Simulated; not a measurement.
# InSe (R3m): reference runs, part 2 of 2

The steps go on from the part before.

## Step 4: Single point, PBE (atoms moved at random, drawn with an rms of 0.05 Å)

The input, input.yaml:

```yaml
crystal:
  lattice:
    - [2.0, 1.1547005384, 8.44]
    - [-2.0, 1.1547005384, 8.44]
    - [0.0, -2.3094010768, 8.44]
  atoms:
    - { symbol: In, position: [0.902633, 0.883756, 0.881538] }
    - { symbol: In, position: [-0.018726, -0.00296, 0.01686] }
    - { symbol: Se, position: [0.159676, 0.170798, 0.18013] }
    - { symbol: Se, position: [0.386672, 0.372498, 0.386896] }
kpoints:
  mp_grid: { grid: [8, 8, 8] }
scf:
  occupations: { method: fermi_dirac, width: 0.05 }
hamiltonian:
  xc: pbe
  pseudopotentials: { kind: all_electron, lapw: { basis_error: 0.001 } }
output:
  forces: true
  stress: true
  eigenvalues: true
  populations: true
```

Potentials or basis: all-electron LAPW, scalar-relativistic.

Launch:

```bash
$ dft run input.yaml --threads 2 --pin off --max-ram 6144MiB --backend cpu --events-out ev --progress --plain --runs-dir out
```

Log:

```text
Warning: RAYON_NUM_THREADS=2 ignored (pool sized by the plan → 2); use --threads N
In: projections on atomic orbitals take those of the free atom 1s2 2s2 2p6 3s2 3p6 3d10 4s2 4p6 4d10 5s2 5p1, of charge +0.00 (hamiltonian.pseudopotentials.projection_atoms)
Se: projections on atomic orbitals take those of the free atom 1s2 2s2 2p6 3s2 3p6 3d10 4s2 4p4, of charge +0.00 (hamiltonian.pseudopotentials.projection_atoms)
LAPW: plane waves up to 8.726 Å⁻¹, error target 1.0e-3 eV per atom; small_component_spin mean_spin; Se in spheres of 1.238 Å, 24 of its electrons in bands, Dirac shells []; In in spheres of 1.334 Å, 21 of its electrons in bands, Dirac shells [] (how accurate: hamiltonian.pseudopotentials.lapw.basis_error, Limitations)
Engine: dft, x86_64-unknown-linux-gnu
Pseudopotentials: kind: all_electron
Pseudopotential: In, LAPW, valence charge 21, lapw/all_electron/scalar/gaussian/In, Koelling and Harmon's equation, gaussian nucleus
Pseudopotential: Se, LAPW, valence charge 24, lapw/all_electron/scalar/gaussian/Se, Koelling and Harmon's equation, gaussian nucleus
Functional definition: PBE
  parameter kappa = 0.804
  parameter beta = 0.06672455060314922
  exchange = pbe_x(kappa = kappa, mu = beta*pi^2/3)
  correlation = pbe_c(beta = beta)
Crystal: 4 atoms, lattice volume = 116.948 Å³
Basis set: ecut = 290.08767721066715 eV, 1343 PW (Γ), FFT grids on a1−a3, a2−a3, a3, exchange–correlation at level 2
Bands: 54, of which v1, the nominal top of the filled ones, is band 45 counted from 1 (44 counted from 0)
Symmetry: 1 space group operations
Space group: P1 (ITA 1), of the structure as read, at distance tolerance 4.9e-5 Å
k-points: 260 of 512 (time reversal used)
Non-local potential: In, projectors of the file, none
Non-local potential: Se, projectors of the file, none
Initial density: superposition of atomic densities (chi_scale 0.1, normalization cell, long waves 37 % of neutral atoms (reshape's long-wave potential 1.37 eV rms, cloud 2.62 Å wide))
Initial wavefunctions: plane waves of lowest kinetic energy (no species holds an atomic orbital)
Functional: x = pbe(κ = 0.804, μ = 0.2195149727645171), c = pbe(β = 0.06672455060314922)
iter 1 solved again at ethr=1.92e-3 eV; its pass at ethr=1.00e-1 eV (dr2=1.73e0 eV) is discarded
SCF iter   1: F=—  HF=-452345.720494 eV  |F-HF|=—  |Δ(HF+E_count)|=         —  Δρ=2.61e-2  dr2=1.73e0  ethr=1.92e-3  ⟨swp⟩=2.0  Hψ=87562  notcnv=0
preconditioner: auto → Resta (q_TF=auto, 2.612 Å⁻¹)  ε∞=3.0  [insulator: Δε(μ)=0.729 eV  Ē_g=14.883 eV  σ=0.050 eV  W_gap=1.00  n_scr=36 (ndim 8)  ℏωp=21.2 eV  f_vac=0.146  D(μ)=0.00/eV (n_scr^D=0)  ε∞_Penn≈3.0]
SCF iter   2: F=—  HF=-452345.295317 eV  |F-HF|=—  |Δ(HF+E_count)|=   4.25e-1  Δρ=1.19e-2  dr2=2.60e-1  ethr=1.92e-3  ⟨swp⟩=3.0  Hψ=43615  notcnv=0
SCF iter   3: F=—  HF=-452345.265281 eV  |F-HF|=—  |Δ(HF+E_count)|=   3.00e-2  Δρ=6.87e-3  dr2=8.50e-2  ethr=2.89e-4  ⟨swp⟩=2.0  Hψ=42712  notcnv=0
iter 4 solved again at ethr=4.89e-6 eV; its pass at ethr=9.44e-5 eV (dr2=4.40e-3 eV) is discarded
SCF iter   4: F=—  HF=-452345.264856 eV  |F-HF|=—  |Δ(HF+E_count)|=         —  Δρ=1.28e-3  dr2=4.39e-3  ethr=4.89e-6  ⟨swp⟩=2.0  Hψ=71133  notcnv=0
the basis was enlarged: its passes take 472.6 KiB over the memory plan, 2 of 2 planned eigensolver slots
SCF iter   5: F=—  HF=-452345.264575 eV  |F-HF|=—  |Δ(HF+E_count)|=   2.81e-4  Δρ=4.09e-4  dr2=3.41e-4  ethr=4.88e-6  ⟨swp⟩=2.6  Hψ=40820  notcnv=0
SCF iter   6: F=—  HF=-452345.264825 eV  |F-HF|=—  |Δ(HF+E_count)|=   2.51e-4  Δρ=1.94e-4  dr2=6.73e-5  ethr=3.79e-7  ⟨swp⟩=3.0  Hψ=42168  notcnv=0
SCF iter   7: F=—  HF=-452345.264939 eV  |F-HF|=—  |Δ(HF+E_count)|=   1.14e-4  Δρ=6.75e-5  dr2=1.01e-5  ethr=7.48e-8  ⟨swp⟩=3.0  Hψ=42375  notcnv=0
SCF iter   8: F=—  HF=-452345.264950 eV  |F-HF|=—  |Δ(HF+E_count)|=   1.13e-5  Δρ=2.17e-5  dr2=9.02e-7  ethr=1.12e-8  ⟨swp⟩=3.0  Hψ=42653  notcnv=0
SCF iter   9: F=—  HF=-452345.264952 eV  |F-HF|=—  |Δ(HF+E_count)|=   2.00e-6  Δρ=8.46e-6  dr2=1.21e-7  ethr=1.00e-9  ⟨swp⟩=3.0  Hψ=42611  notcnv=0
SCF iter  10: F=-452345.264953 eV  HF=-452345.264953 eV  |F-HF|=6.71e-8  |Δ(HF+E_count)|=   1.63e-7  Δρ=4.43e-6  dr2=2.79e-8  ethr=1.35e-10  ⟨swp⟩=3.0  Hψ=42385  notcnv=0
SCF 1 converged in 10 iterations: F = -452345.264953 eV  dr2 = 2.79e-8
SCF converged after 10 iterations
Free energy (F): -452345.264953 eV
Harris-Foulkes:  -452345.264953 eV  (|F-HF|=6.71e-8)
Internal energy: -452345.264937 eV  (E = F + TS)
E sigma→0 (E₀):  -452345.264945 eV
Entropy (-TS):   -0.000016 eV (-0.004 meV/atom)
Fermi energy:    9.213860 eV
--- Per-component energies (eV) ---
  E_band       = -4471.147200
  E_kinetic    = 471365.876513
  E_xc         = -13498.312609
  E_electrostatic = -910212.828841  (all electrons and nuclei)
  E_smearing   = -0.000016  (= −TS)
  E_closure    = 0.000000  (closes the sum)
  E_atoms      = -452331.196338  (free atoms, spherical and without spin; not in F)
  Σ components = -452345.264953   (vs F -452345.264953, Δ=0.00e0)
  Basis errors (estimates in eV, not in F): energy 4.6e-4 per atom: plane waves 4.2e-4 (2.4e-4 summed), levels above the bands 1.2e-71, relativity 6.9e-8, radial functions 3.7e-5, core shells 5.4e-7; eigenvalues (radial functions only) 7.2e-7; not estimated: angular momenta, meshes, grids; target (lapw.basis_error) 1.0e-3; muffin-tin radii Se 1.238 Å, In 1.334 Å
--- Forces (eV/Å), atoms counted from 1 ---
  atom   1  In    -0.22669000    -0.27963846    -0.26173905
  atom   2  In     0.34380693     0.25027982    -0.08125117
  atom   3  Se     0.24023317     0.27892348     0.08562255
  atom   4  Se    -0.35734881    -0.24956325     0.25737826
  max |Σ_I F_I| component: 1.06e-5 eV/Å
--- Stress (GPa, compression-positive) ---
        2.577843       0.146591      -1.043166
        0.146591       2.599888      -0.902839
       -1.043166      -0.902839       2.449089
  P = ⅓ Tr σ = 2.5423 GPa (25.423 kbar)
--- Band table (eV; the first three rows and the last of 260) ---
  k-point 0: bands = ["-198.8064", "-198.6958", "-138.2896", "-138.2770", "-138.2522", "-138.1765", "-138.1629", "-138.1469", "-106.4535", "-106.3775", "-64.9550", "-64.9444", "-64.9204", "-64.8807", "-64.8665", "-64.8374", "-38.5073", "-38.5050", "-38.4848", "-38.4744", "-38.4688", "-38.3907", "-38.3892", "-38.3750", "-38.3645", "-38.3609", "-5.8560", "-5.6861", "-5.6549", "-5.5885", "-5.5724", "-5.5267", "-5.5145", "-5.3612", "-5.3577", "-5.3232", "-4.5156", "-4.0923", "2.5818", "5.5492", "7.4201", "7.6102", "7.7524", "7.8312", "7.9928", "10.7454", "11.1497", "13.3112", "13.3707", "14.2546", "14.5536", "14.6359", "16.5053", "17.6734"]
  k-point 1: bands = ["-198.8064", "-198.6958", "-138.2896", "-138.2770", "-138.2522", "-138.1765", "-138.1629", "-138.1469", "-106.4535", "-106.3775", "-64.9550", "-64.9444", "-64.9204", "-64.8807", "-64.8666", "-64.8374", "-38.5073", "-38.5049", "-38.4848", "-38.4745", "-38.4688", "-38.3907", "-38.3891", "-38.3750", "-38.3645", "-38.3609", "-5.8563", "-5.7288", "-5.6707", "-5.6148", "-5.5662", "-5.5468", "-5.5079", "-5.3884", "-5.3592", "-5.2808", "-4.3506", "-3.9474", "2.6971", "5.2863", "6.7472", "7.3489", "7.4732", "7.7809", "7.8361", "11.0719", "11.8164", "12.6393", "13.4563", "13.9471", "14.6415", "14.8957", "16.1467", "17.4310"]
  k-point 2: bands = ["-198.8064", "-198.6958", "-138.2896", "-138.2770", "-138.2522", "-138.1765", "-138.1629", "-138.1469", "-106.4535", "-106.3775", "-64.9551", "-64.9444", "-64.9204", "-64.8807", "-64.8666", "-64.8374", "-38.5072", "-38.5049", "-38.4848", "-38.4745", "-38.4688", "-38.3906", "-38.3890", "-38.3750", "-38.3645", "-38.3609", "-5.8875", "-5.7974", "-5.7232", "-5.6526", "-5.5689", "-5.5457", "-5.4800", "-5.4085", "-5.3614", "-5.2344", "-3.9505", "-3.5951", "2.9141", "4.5485", "5.5675", "6.9774", "7.0955", "7.4073", "7.9151", "10.9431", "11.2562", "12.9776", "13.3167", "13.7032", "15.3449", "15.5343", "15.8305", "16.8821"]
  k-point 259: bands = ["-198.8064", "-198.6958", "-138.2896", "-138.2770", "-138.2522", "-138.1765", "-138.1629", "-138.1469", "-106.4535", "-106.3775", "-64.9550", "-64.9444", "-64.9204", "-64.8807", "-64.8665", "-64.8374", "-38.5073", "-38.5050", "-38.4848", "-38.4744", "-38.4688", "-38.3907", "-38.3892", "-38.3750", "-38.3645", "-38.3609", "-5.8561", "-5.6873", "-5.6551", "-5.5885", "-5.5722", "-5.5260", "-5.5143", "-5.3606", "-5.3575", "-5.3287", "-4.4083", "-4.2110", "2.9126", "4.6601", "7.5791", "7.6803", "7.9079", "8.0227", "8.9295", "9.4716", "11.2471", "13.2613", "13.2821", "14.6821", "14.7179", "14.7604", "16.9542", "17.6916"]
--- Löwdin populations: 4 sites ---
  site symbol       q [e]
     0     In     48.8176
     1     In     48.8143
     2     Se     34.1359
     3     Se     34.1311
  spilling = 0.000610 (of n_electrons = 166.000000)
```

populations.tsv:

```text
# site	symbol	l	j	q
# orbitals = lowdin
# n_electrons = 166.000000
# spilling = 0.000610
# projection_atom_In: 1s2 2s2 2p6 3s2 3p6 3d10 4s2 4p6 4d10 5s2 5p1
# projection_atom_Se: 1s2 2s2 2p6 3s2 3p6 3d10 4s2 4p4
0	In	0_1S	-	1.999999
0	In	0_2S	-	1.999938
0	In	0_3S	-	1.999053
0	In	0_4S	-	1.986693
0	In	0_5S	-	1.140455
0	In	1_2P	-	6.000000
0	In	1_3P	-	5.999957
0	In	1_4P	-	5.994656
0	In	1_5P	-	1.711047
0	In	2_3D	-	9.999999
0	In	2_4D	-	9.985758
1	In	0_1S	-	1.999999
1	In	0_2S	-	1.999937
1	In	0_3S	-	1.999033
1	In	0_4S	-	1.986387
1	In	0_5S	-	1.127276
1	In	1_2P	-	6.000000
1	In	1_3P	-	5.999956
1	In	1_4P	-	5.994443
1	In	1_5P	-	1.722081
1	In	2_3D	-	9.999999
1	In	2_4D	-	9.985171
2	Se	0_1S	-	1.999992
2	Se	0_2S	-	1.999603
2	Se	0_3S	-	1.991785
2	Se	0_4S	-	1.749787
2	Se	1_2P	-	5.999996
2	Se	1_3P	-	5.998711
2	Se	1_4P	-	4.396579
2	Se	2_3D	-	9.999416
3	Se	0_1S	-	1.999991
3	Se	0_2S	-	1.999581
3	Se	0_3S	-	1.991341
3	Se	0_4S	-	1.739646
3	Se	1_2P	-	5.999995
3	Se	1_3P	-	5.998632
3	Se	1_4P	-	4.402545
3	Se	2_3D	-	9.999374
```

Run time: 5.8 min. Hardware: 2 threads of Intel Xeon at 2.70GHz, shared host; peak memory 2.2 GiB.

What came out:

* Free energy: -452345.2650 eV
* Pressure: 2.5 GPa
* Largest force: 0.506 eV/Å
* Band gap on the k mesh: 0.54 eV, direct
* Loewdin charges: In +0.18, +0.19; Se -0.14, -0.13 e

Forces on the atoms (eV/Å):
```
In  -0.227 -0.280 -0.262
In   0.344  0.250 -0.081
Se   0.240  0.279  0.086
Se  -0.357 -0.250  0.257
```

Stress tensor (GPa, compression positive):
```
 2.58  0.15 -1.04
 0.15  2.60 -0.90
-1.04 -0.90  2.45
```

Caveat: spin-orbit coupling is left out, which moves the levels of the heavy elements. A k mesh can miss the band edges.

## Step 5: The runs side by side

| task | cell | cutoff (eV) | gap on the mesh (eV) | pressure (GPa) | largest force (eV/Å) |
| --- | --- | --- | --- | --- | --- |
| single point | as given | 273 | 0.45 | 2.8 | 0.37 |
| equation of state | as given | - | - | - | - |
| single point | atoms moved at random, drawn with an rms of 0.05 Å | 290 | 0.54 | 2.5 | 0.51 |

Alike in all rows: level PBE; potentials or basis all-electron LAPW, scalar-relativistic; no spin polarisation; k mesh 8 × 8 × 8; smearing fermi-dirac 0.05 eV; basis error allowed 0.001 eV/atom.

Caveats: spin-orbit coupling is left out, which moves the levels of the heavy elements (some runs); the minimum lies near or beyond the end of the volumes run (some runs).

Compare energies only between runs with the same functional and basis.

## Step 6: Comparison with measurements

Step 2. Against the measured gap of InSe, 1.25 eV (300 K; “The Interaction of Hydrogen with the van der Waals Crystal γ-InSe”, 2020, pmc:7321205), the calculated 0.45 eV is off by -0.80 eV. Spin-orbit coupling on In, Se is left out. The value is that of PBE on a finite k mesh, which can miss the band edges, without temperature or zero-point motion. Semilocal functionals fall short of measured gaps as a rule.
